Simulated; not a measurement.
LDA, PBE, PBEsol and r²SCAN on Yb

```
Yb
1.0
     0.00000    2.74310    2.74310
     2.74310    0.00000    2.74310
     2.74310    2.74310    0.00000
Yb
1
Direct
  0.00000 0.00000 0.00000
```

Conventional cell: a = 5.486 Å, b = 5.486 Å, c = 5.486 Å, α = 90.00°, β = 90.00°, γ = 90.00°. Yb (atom 1) is surrounded by 12 Yb at 3.88 Å.

The cell is COD entry 9010997, as deposited and not checked against the literature; nothing was relaxed.

Where the f shell is localised, expect the real compound to differ from this run without U.

Spin–orbit coupling is left out, though it moves levels of the heavy atoms by tenths of an eV or more.

One fixed cell is solved with several functionals by LAPW (all electrons), scalar-relativistically. A positive pressure means that the functional wants a larger cell.

Settings: a Γ-centred 12×12×12 k mesh, Fermi–Dirac smearing of 0.05 eV, basis error target 0.25 meV/atom, no spin polarisation.

**Question.** One of the runs gave P (GPa) = -3.29, lowest level at Γ above −25 eV, from the valence-band top or, without a gap, the Fermi level (eV) = -23.98. Which setting was it?
A. r²SCAN
B. PBEsol
C. LDA
D. PBE

**Answer.** B. The full set:
| setting | P (GPa) | lowest level at Γ above −25 eV, from the valence-band top or, without a gap, the Fermi level (eV) |
| --- | --- | --- |
| PBE | -2.14 | -24.00 |
| LDA | -4.44 | -23.99 |
| PBEsol | -3.29 | -23.98 |
| r²SCAN | -2.42 | -24.95 |

Run times: 4 timed runs behind this took 18 to 52 s of wall time each, on one thread of Arm Neoverse V1 or Intel Xeon Platinum 8259CL (Skylake/Cascade Lake). Launch command: `dft run input.yaml --threads 1 --pin off --max-ram 3072MiB --backend cpu --events-out ev --progress --plain --runs-dir out`. The hosts were shared, and the program was a development build.
